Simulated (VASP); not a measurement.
# Mo (Im-3m) in VASP: a series of runs, part 2 of 2

VASP 6.6.1.

## Step 4: Single point, PBE+D3(BJ) (a relaxed cell with its volume scaled by 0.91)

File INCAR:

```
SYSTEM = Mo
ALGO     = Normal         ! electronic algorithm
EDIFF    = 1E-7           ! SCF threshold, eV
ENCUT    = 520            ! plane-wave cutoff, eV
GGA      = PE             ! functional
ISIF     = 2              ! what is computed and relaxed
ISMEAR   = 0              ! smearing method
IVDW     = 12             ! dispersion correction
LASPH    = .True.         ! aspherical terms in the spheres
LCHARG   = .False.        ! write CHGCAR
LREAL    = .False.        ! projectors in reciprocal space
LWAVE    = .False.        ! write WAVECAR
NELM     = 100            ! most SCF steps
PREC     = Accurate       ! precision mode
SIGMA    = 0.1            ! smearing width, eV
```

File KPOINTS:

```
k-points
0
Gamma
  18 18 18
  0 0 0
```

File POSCAR:

```
Mo                                      
1.0
   -1.5177109979      1.5177109979      1.5177109979
    1.5177109979     -1.5177109979      1.5177109979
    1.5177109979      1.5177109979     -1.5177109979
  Mo            
     1
Direct
     0.0000000000000000    0.0000000000000000    0.0000000000000000
```

Potentials or basis: VASP PAW PBE potentials, release 64 (Mo_sv).

Started as:

```console
> cat potpaw_PBE.64/Mo_sv/POTCAR > POTCAR
> mpirun -np 1 vasp_std > vasp.out
```

OUTCAR:

```text
SYSTEM = Mo
   EDIFF = 1E-7
   ENCUT = 520
   GGA = PE
   ISIF = 2
   ISMEAR = 0
   IVDW = 12
   LASPH = .True.
   LREAL = .False.
   NELM = 100
   PREC = Accurate
 IVDW          = 12

 ion  position               nearest neighbor table
   1  0.000  0.000  0.000-

  LATTYP: Found a body centered cubic cell.
 ALAT       =     3.0354219958

  Lattice vectors:

 A1 = (  -1.5177109979,   1.5177109979,   1.5177109979)
 A2 = (   1.5177109979,  -1.5177109979,   1.5177109979)
 A3 = (   1.5177109979,   1.5177109979,  -1.5177109979)

Analysis of symmetry for initial positions (statically):
=====================================================================
 Subroutine PRICEL returns:
 Original cell was already a primitive cell.

 Routine SETGRP: Setting up the symmetry group for a
 body centered cubic supercell.

 Subroutine GETGRP returns: Found 48 space group operations
 (whereof 48 operations were pure point group operations)
 out of a pool of 48 trial point group operations.

The static configuration has the point symmetry O_h .

Analysis of symmetry for dynamics (positions and initial velocities):
[... 169 lines left out ...]
      3     -19.8205      2.00000
      4     -19.8205      2.00000
      5       6.9118      2.00000
      6      12.8685      2.00000
      7      12.8685      2.00000
      8      12.8685      2.00000
      9      16.3293      0.00000
     10      16.3293      0.00000
     11      29.4429      0.00000
[... 309 lines left out ...]
 k-point    24 :       0.3889    0.1111    0.0000
  band No.  band energies     occupation
      1     -46.4529      2.00000
      2     -21.6734      2.00000
      3     -20.4977      2.00000
      4     -19.9289      2.00000
      5       8.9250      2.00000
      6      10.6943      2.00000
      7      14.6810      0.01792
      8      16.2736      0.00000
      9      17.6538      0.00000
     10      20.7555      0.00000
     11      27.4376      0.00000

 [... further k-points ...]

------------------------ aborting loop because EDIFF is reached ----------------------------------------

 Edisp (eV)   -0.80199

 E8    (eV) :    -0.3787

  FORCE on cell =-STRESS in cart. coord.  units (eV):
  Direction    XX          YY          ZZ          XY          YZ          ZX
  --------------------------------------------------------------------------------------
  -------------------------------------------------------------------------------------
  Total       2.80570     2.80570     2.80570     0.00000     0.00000    -0.00000
  in kB     321.45795   321.45795   321.45795     0.00000     0.00000    -0.00000
  external pressure =      321.46 kB  Pullay stress =        0.00 kB

 VOLUME and BASIS-vectors are now :
 -----------------------------------------------------------------------------
  energy-cutoff  :      520.00
  volume of cell :       13.98
      direct lattice vectors                 reciprocal lattice vectors
    -1.517710998  1.517710998  1.517710998     0.000000000  0.329443485  0.329443485
     1.517710998 -1.517710998  1.517710998     0.329443485  0.000000000  0.329443485
     1.517710998  1.517710998 -1.517710998     0.329443485  0.329443485  0.000000000

 POSITION                                       TOTAL-FORCE (eV/Angst)
 -----------------------------------------------------------------------------------
      0.00000      0.00000      0.00000        -0.000000     -0.000000     -0.000000
 -----------------------------------------------------------------------------------
    total drift:                               -0.000000     -0.000000      0.000000

  FREE ENERGIE OF THE ION-ELECTRON SYSTEM (eV)
  ---------------------------------------------------
  free  energy   TOTEN  =       -11.5223986081 eV

  energy  without entropy=      -11.5204295137  energy(sigma->0) =      -11.52141406
```

OSZICAR:

```text
N       E                     dE             d eps       ncg     rms          rms(c)
DAV:   1     0.902414625258E+02    0.90241E+02   -0.83635E+03  4328   0.132E+03
DAV:   2    -0.100558330693E+02   -0.10030E+03   -0.96953E+02  4635   0.347E+02
DAV:   3    -0.112720617074E+02   -0.12162E+01   -0.12055E+01  4952   0.384E+01
DAV:   4    -0.112749736191E+02   -0.29119E-02   -0.29116E-02  4734   0.224E+00
DAV:   5    -0.112749894622E+02   -0.15843E-04   -0.15842E-04  4929   0.155E-01    0.190E+01
DAV:   6    -0.108048848015E+02    0.47010E+00   -0.76232E-01  4569   0.110E+01    0.645E+00
DAV:   7    -0.107240738665E+02    0.80811E-01   -0.21553E-01  4889   0.553E+00    0.761E-01
DAV:   8    -0.107203538716E+02    0.37200E-02   -0.36802E-03  4506   0.897E-01    0.154E-01
DAV:   9    -0.107204034865E+02   -0.49615E-04   -0.57823E-05  5050   0.104E-01    0.878E-02
DAV:  10    -0.107204099731E+02   -0.64865E-05   -0.12425E-05  4653   0.487E-02    0.925E-03
DAV:  11    -0.107204104970E+02   -0.52395E-06   -0.10326E-07  3465   0.374E-03    0.117E-03
DAV:  12    -0.107204103666E+02    0.13039E-06   -0.11688E-08  2496   0.155E-03    0.828E-05
DAV:  13    -0.107204103765E+02   -0.98842E-08   -0.11738E-09  2316   0.511E-04
   1 F= -.11522399E+02 E0= -.11521414E+02  d E =-.196909E-02
```

Wall time 19 s (1 thread of AMD EPYC 7R13 (Zen 3), shared host); peak memory 0.13 GiB.

Results:

* Free energy: -11.5224 eV
* Pressure: 32.1 GPa
* Band gap on the k mesh: none (metal or under the smearing width)
* Dispersion energy per atom: -0.802 eV

Caveat: the pressure on the cell as given is tens of GPa; pairwise dispersion overbinds metals, which lowers pressure and volume.

## Step 5: Single point, PBE+D3(BJ) (a relaxed cell with its volume scaled by 1.09)

INCAR is that of step 4.

KPOINTS is that of step 4.

File POSCAR:

```
Mo                                      
1.0
   -1.6118233751      1.6118233751      1.6118233751
    1.6118233751     -1.6118233751      1.6118233751
    1.6118233751      1.6118233751     -1.6118233751
  Mo            
     1
Direct
     0.0000000000000000    0.0000000000000000    0.0000000000000000
```

Started as:

```console
> cat potpaw_PBE.64/Mo_sv/POTCAR > POTCAR
> mpirun -np 1 vasp_std > vasp.out
```

Wall time 29 s (1 thread of AMD EPYC 7R13 (Zen 3), shared host); peak memory 0.14 GiB.

The run converged. Its results:

| Item | Value |
| --- | --- |
| Free energy | -11.5589 eV |
| Pressure | -19.8 GPa |
| Band gap on the k mesh | none (metal or under the smearing width) |
| Dispersion energy per atom | -0.664 eV |

Levels at points of the mesh, in eV from the Fermi level:
| k point | band 4 | band 5 | band 6 | band 7 | band 8 | band 9 | band 10 | band 11 |
| --- | --- | --- | --- | --- | --- | --- | --- | --- |
| (0.00, 0.00, 0.00) | -34.70 | -7.00 | -1.25 | -1.25 | -1.25 | 1.53 | 1.53 | 14.71 |
| (0.50, 0.00, 0.00) | -34.71 | -4.93 | -3.10 | 1.39 | 1.52 | 2.10 | 4.27 | 10.62 |
| (0.50, 0.50, 0.50) | -35.48 | -4.93 | -4.93 | 3.59 | 3.59 | 3.59 | 8.54 | 8.54 |

Caveat: so large a pressure means that the cell lies far from this level's equilibrium, or that cutoff or potentials fall short; pairwise dispersion overbinds metals, which lowers pressure and volume.

## Step 6: Overview

| cell | gap on the mesh (eV) | pressure (GPa) |
| --- | --- | --- |
| a relaxed cell with its volume scaled by 0.94 | none | 19.7 |
| a relaxed cell with its volume scaled by 1.06 | none | -14.2 |
| a relaxed cell with its volume scaled by 0.91 | none | 32.1 |
| a relaxed cell with its volume scaled by 1.09 | none | -19.8 |

Alike in all rows: task single point; level PBE+D3(BJ); potentials or basis VASP PAW PBE potentials, release 64 (Mo_sv); no spin polarisation; k mesh 18 × 18 × 18; cutoff (eV) 520; smearing gaussian 0.1 eV.

Caveats: pairwise dispersion overbinds metals, which lowers pressure and volume; so large a pressure means that the cell lies far from this level's equilibrium, or that cutoff or potentials fall short (some runs); the pressure on the cell as given is tens of GPa (some runs).

Total energies depend on the potentials used, so only differences within one code and one set of settings carry meaning.
